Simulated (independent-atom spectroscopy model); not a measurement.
**TiS₂: photoelectron survey**

Material: TiS₂, density 3.24 g/cm³ (from a cell in the Crystallography Open Database). Peak areas are calculated for a homogeneous solid (computed cross sections, dipole angular factors, TPP-2M paths, tabulated binding energies of the elements, no chemical shifts). The TPP-2M gap parameter is set to 0, which shortens the paths if the solid is an insulator. At this photon energy non-dipole terms are ignored and TPP-2M is extrapolated. Listed are full shells bound by more than 14 eV, with kinetic energy above 150 eV and area above 1 % of the strongest (a doublet is listed only if both partners pass the cuts on binding and kinetic energy, and then whole if its stronger partner passes 1 %); Auger lines and the 2s levels of N, O and F are left out, and shallow levels are bands in real solids.

Conditions: photon energy 5414.7 eV, 90° between source and analyser.

```
binding energy (eV)  assignment  relative intensity
               32.6       Ti 3p                 1.1
               58.7       Ti 3s                 2.2
              162.5     S 2p3/2                 1.7
              163.6     S 2p1/2                0.89
              230.9        S 2s                10.1
              453.8    Ti 2p3/2                 5.4
              460.2    Ti 2p1/2                 2.9
              560.9       Ti 2s                14.7
             2472.0        S 1s               100.0
             4966.0       Ti 1s                33.9
```

Problem. How do the shares of the listed intensity compare with the atomic fractions?

Solution. S: 65.2 % of the intensity, 66.7 % of the atoms; Ti: 34.8 % of the intensity, 33.3 % of the atoms. Subshell cross sections and mean free paths differ from peak to peak.
